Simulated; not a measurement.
# Calculated ¹⁷⁵Lu NMR of the central transition for Ba6Lu2W3O18

Cell: a Materials Project structure (computed, not necessarily an observed phase).

Space group R-3m:H (No. 166); a = 5.9246, c = 43.3283 Å, γ = 120.00°.

| site | Wyckoff | site symmetry | x | y | z |
| --- | --- | --- | --- | --- | --- |
| Ba1 | 6c | 3m | 0.0000 | 0.0000 | 0.3633 |
| Ba3 | 6c | 3m | 0.0000 | 0.0000 | 0.1867 |
| Ba5 | 6c | 3m | 0.0000 | 0.0000 | 0.0878 |
| Lu | 6c | 3m | 0.0000 | 0.0000 | 0.2756 |
| W9 | 6c | 3m | 0.0000 | 0.0000 | 0.4474 |
| W11 | 3a | -3m | 0.0000 | 0.0000 | 0.0000 |
| O12 | 18h | .m | 0.1762 | 0.3524 | 0.6926 |
| O18 | 18h | .m | 0.8439 | 0.6879 | 0.5827 |
| O23 | 18h | .m | 0.1590 | 0.8410 | 0.5309 |

One atom of each set is listed; the run and its k-mesh use a cell of 29 atoms with edges of 14.84, 14.84, 14.84 Å.

Level of theory: DFT, PBE, plane waves and PAW, scalar-relativistic, 420 eV cutoff, Γ-centred 4×4×4 k-points, Fermi–Dirac smearing 0.02 eV.

¹⁷⁵Lu has I = 7/2 and Q = 3490 mb (Pyykkö 2018); at 35.2 T its Larmor frequency is ν₀ = 171.1 MHz (from the bare nuclear moment; shielding lowers the observed one by a per cent or two). Only the quadrupole interaction is simulated: positions count from each site's isotropic chemical shift, and shift anisotropy, dipolar and J coupling are left out.

(1) Simulate the second-order pattern (static powder, Gaussian broadening 100 kHz) of site Lu (6 O at 2.14–2.27 Å).

## Answers

(1) The calculation gives C_Q = 301 MHz and η = 0.00, so ν_Q = 21.5 MHz and the centre of gravity lies at -7871 ppm (-1347 kHz).

offset (kHz), height and a bar:
```
  -4949.5          0 
  -4746.0          0 
  -4542.6         68 ####################
  -4339.1        100 ##############################
  -4135.7         60 ##################
  -3932.2         48 ##############
  -3728.8         41 ############
  -3525.3         36 ###########
  -3321.9         34 ##########
  -3118.4         32 ##########
  -2915.0         30 #########
  -2711.5         28 #########
  -2508.1         28 ########
  -2304.6         26 ########
  -2101.2         26 ########
  -1897.7         26 ########
  -1694.3         25 #######
  -1490.8         24 #######
  -1287.4         23 #######
  -1083.9         25 #######
   -880.5         23 #######
   -677.0         24 #######
   -473.6         23 #######
   -270.1         23 #######
    -66.7         23 #######
    136.8         18 #####
    340.2         19 ######
    543.7         19 ######
    747.1         20 ######
    950.6         21 ######
   1154.0         23 #######
   1357.5         24 #######
   1560.9         26 ########
   1764.4         29 #########
   1967.8         33 ##########
   2171.3         42 ############
   2374.7         71 #####################
   2578.2         48 ##############
   2781.6          0 
   2985.1          0
```

An axis of threefold or higher order runs through Lu, so V_zz lies along it and η is zero.

The largest force is 0.8 eV/Å, so the atoms aren't at the calculated equilibrium and relaxing them would move these values. Without spin–orbit coupling the gradients at and beside Lu can be off by some per cent, at some sites by more.

Timing: the run behind this (29 atoms in its input) took 2.1 min on one thread of Arm Neoverse V1. Launch command: `dft run input.yaml --threads 1 --pin off --max-ram 3072MiB --backend cpu --events-out ev --progress --plain --runs-dir out`. The host was shared, so the time is rough. The program was a development build.
